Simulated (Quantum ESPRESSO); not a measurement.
**NbC (Niobocarbide) under changes of volume**

One of the cells (11.158 Å³/atom); the others are scaled copies at fixed shape and fractional positions:

```
Nb C
1.0
     0.00000    2.23455    2.23455
     2.23455    0.00000    2.23455
     2.23455    2.23455    0.00000
Nb C
1 1
Direct
  0.00000 0.00000 0.00000
  0.50000 0.50000 0.50000
```

- Program: Quantum ESPRESSO 7.5
- Functional: PBE
- Dispersion: D3(BJ)
- Potentials or basis: PseudoDojo 0.4.1 SR PBE standard
- Cutoff: 1116 eV
- Density cutoff: 4463 eV
- k mesh: 10 × 10 × 10
- Occupations: fermi-dirac, width 0.05 eV
- Spin: no spin polarisation

```tsv
volume (Å³/atom)	energy over the lowest point (meV/atom)	pressure (GPa)
10.488	32.00	18.8
10.711	?	?
10.934	0.93	3.8
11.158	0.00	-2.6
11.381	7.56	-8.4
11.604	22.74	-13.5
11.827	44.79	-18.2
```

Q: What does the run at 10.711 Å³/atom give?

A: Energy over the lowest point 11.24 meV/atom; pressure 10.9 GPa.

Worked out: A Birch-Murnaghan fit of order 3 (a polynomial in V^(-2/3)) to the other rows has its minimum at 11.07 Å³/atom with B0 = V·E''(V) = 314 GPa and B' = 4.2. It gives 11.25 meV/atom at 10.711 Å³/atom, against the run's 11.24, and -dE/dV = 11.0 GPa, against 10.9.

Energies are extrapolated to zero smearing.

Caveats: pairwise dispersion overbinds metals, which lowers pressure and volume.

Time and hardware: 7 timed runs behind this (PBE+D3(BJ) single point; inputs of 2 atoms) needed 28 to 41 s of wall time each (median 32 s), on one thread of Arm Neoverse V1. Launch command: `OMP_NUM_THREADS=1 pw.x -in pw.in > pw.out`. The hosts were shared, so the times are rough.
